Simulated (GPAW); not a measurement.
The system is V.

```
CELL_PARAMETERS angstrom
-1.51435 1.51435 1.51435
1.51435 -1.51435 1.51435
1.51435 1.51435 -1.51435
ATOMIC_POSITIONS crystal
V 0.00000 0.00000 0.00000
```

```yaml
Program: GPAW 26.7.0
Task: relaxation of cell and atoms
Functional: PBEsol
Potentials_or_basis: PAW data sets generated in the run's folder for this functional
Cutoff: 600 eV
Basis: pw
k_mesh: 12 × 12 × 12
Occupations: fermi-dirac, width 0.05 eV
Spin: collinear spin, ferromagnetic start
Starting_moments: "[2.0] μB"
```

At the start: pressure -10.7 GPa; volume 13.89 Å³/atom.

**Question.** How do energy, volume and symmetry change on relaxing?

**Answer.** Over 3 steps the energy falls by 29.5 meV/atom and the volume is 13.04 Å³/atom (-6.2 %); space group Im-3m (No. 229, to 0.05 Å); moment 0.00 μB per cell.

Step by step:
```
step  energy change (eV)  largest force (eV/Å)  pressure (GPa)  volume (Å³)
   1              0.0000                0.0000          -10.72        13.89
   2             -0.0255                0.0000           -4.16        13.35
   3             -0.0295                0.0000            0.21        13.04
```

Final structure:
```
CELL_PARAMETERS angstrom
-1.48260 1.48260 1.48260
1.48260 -1.48260 1.48260
1.48260 1.48260 -1.48260
ATOMIC_POSITIONS crystal
V 0.00000 0.00000 0.00000
```

Caveat: each step starts from the last one's moments, so a moment once lost doesn't come back; the real-space grid changes only in steps as the cell moves.

Time and hardware: the PBEsol cell relaxation behind this took 66 s of wall time on one thread of AMD EPYC 7R43 (Zen 3). The host was shared with other jobs.
